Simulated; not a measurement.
# BrCl: tests of the settings

One table from this session's results is given with a row withheld; the runs are named, their logs left out.

Computed with an electronic-structure code (DFT PBEsol, scalar-relativistic, plane waves, PAW, unless a step's input says otherwise).

## The system as given

Symmetry: Cmc2_1, No. 36, orthorhombic system. The conventional cell has a = 8.051 Å, b = 5.030 Å, c = 7.821 Å, α = 90.00°, β = 90.00°, γ = 90.00°. Br (site symmetry m) has 2 Cl at 2.38 to 2.45 Å as nearest neighbours. Around Cl (site symmetry m) lie 2 Br at 2.38 to 2.45 Å.

Structure file:

```cif
data_structure
_symmetry_space_group_name_H-M 'Cmc2_1'
_symmetry_Int_Tables_number 36
_cell_length_a 8.0511
_cell_length_b 5.0301
_cell_length_c 7.8211
_cell_angle_alpha 90.000
_cell_angle_beta 90.000
_cell_angle_gamma 90.000
_cell_volume 316.74
loop_
_atom_site_label
_atom_site_type_symbol
_atom_site_symmetry_multiplicity
_atom_site_Wyckoff_symbol
_atom_site_fract_x
_atom_site_fract_y
_atom_site_fract_z
_atom_site_occupancy
Br1 Br 4 a 0.50000 0.49386 0.62652 1
Cl1 Cl 4 a 0.50000 0.78251 0.37348 1
```

The structure comes from the Materials Project (structure only); it is used as listed.

Set-up of the first run:

Contents of input.yaml:

```yaml
crystal:
  lattice:
    - [4.025536, -2.515069, 0.0]
    - [4.025536, 2.515069, 0.0]
    - [0.0, 0.0, 7.821123]
  atoms:
    - { symbol: Br, position: [0.993857, 0.006143, 0.373476] }
    - { symbol: Br, position: [0.006143, 0.993857, 0.873476] }
    - { symbol: Cl, position: [0.282506, 0.717494, 0.626524] }
    - { symbol: Cl, position: [0.717494, 0.282506, 0.126524] }
basis:
  ecutwfc: 420
kpoints:
  mp_grid: { grid: [4, 4, 4] }
hamiltonian:
  xc: pbesol
scf:
  occupations: { method: gaussian, width: 0.1 }
output:
  forces: true
  stress: true
  eigenvalues: true
```

Among the steps run: Quick check of gap, pressure and forces; The base run; Plane-wave cutoff set to 250 eV; Plane-wave cutoff set to 300 eV; Plane-wave cutoff: 350 eV; Plane-wave cutoff set to 500 eV.

One table of the session follows, with a row left open; its other results are not shown here.

```
cutoff (eV)  ΔE (meV/atom)  pressure (GPa)  largest change of a force component (eV/Å)
        250            137           -0.99                                       0.013
        300              ?               ?                                           ?
        350           1.88           -1.02                                       0.001
        420           0.45           -1.02                                       0.000
        500           0.00           -1.02                                       0.000
```

Q: Estimate the row for cutoff (eV) = 300 from the others.

Worked estimate for «ΔE (meV/atom)». A straight line through the neighbours (250, 137) and (350, 1.88) gives 137 + (1.88 − 137) × (300 − 250) / (350 − 250) = 69.4; a parabola fitted to 3 rows on both sides gives 49.9.

The run gave: ΔE (meV/atom): 19.2; pressure (GPa): -1.00; largest change of a force component (eV/Å): 0.007. In «ΔE (meV/atom)» the line misses by +50.2 and the parabola by +30.7.

Caveats from the session: Warnings in the runs' records: cutoff below recommended.

Timing: 6 of the runs behind this (PBEsol single point; inputs of 4 atoms) took 2.5 to 6.1 s of wall time each (median 3.4 s), on 2 threads (processor not recorded). The program was a development build.
